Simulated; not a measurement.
BePd, DFT, PBE, PAW with the program's default frozen-core files, fully relativistic files with spin-orbit coupling, run on 1 thread of Arm Neoverse V1 on a shared host.

The cell is COD entry 9008808, as deposited and not checked against the literature; nothing was relaxed.

Command: `dft run input.yaml --threads 1 --pin off --max-ram 2048MiB --backend cpu --events-out ev --progress --plain --runs-dir out`

```yaml
crystal:
  lattice:
    - [2.813, 0.0, 0.0]
    - [0.0, 2.813, 0.0]
    - [0.0, 0.0, 2.813]
  atoms:
    - { symbol: Be, position: [0.0, 0.0, 0.0] }
    - { symbol: Pd, position: [0.5, 0.5, 0.5] }
kpoints:
  mp_grid: { grid: [12, 12, 12] }
  band_path:
    path:
      - [0.0, 0.0, 0.0]
      - [0.0, 0.5, 0.0]
      - [0.5, 0.5, 0.0]
      - [0.0, 0.0, 0.0]
      - [0.5, 0.5, 0.5]
      - [0.0, 0.5, 0.0]
      - [0.5, 0.5, 0.5]
      - [0.5, 0.5, 0.0]
    npoints: 5
scf:
  occupations: { method: fermi_dirac, width: 0.08 }
hamiltonian:
  xc: pbe
  pseudopotentials: { kind: paw_fr }
output:
  forces: true
  stress: true
  eigenvalues: true
  efg: { contact_densities: true }
magnetization:
  noncollinear: true
  spin_orbit: true
```

Q: How large is the problem that the program sets up?

A: 84 irreducible k-points, 461 plane waves at Γ, 28 bands.

Q: About how long does it take, and how much memory does it use?

A: 15 s of wall time for 8 SCF iterations, with a peak of 0.47 GiB. Times on shared machines scatter by tens of per cent.

Q: And the same cell and mesh by full-potential LAPW, asked for forces, stress, eigenvalues, noncollinear, spin_orbit and the same band path, on the same hardware?

A: 2 min, peak memory 0.56 GiB.
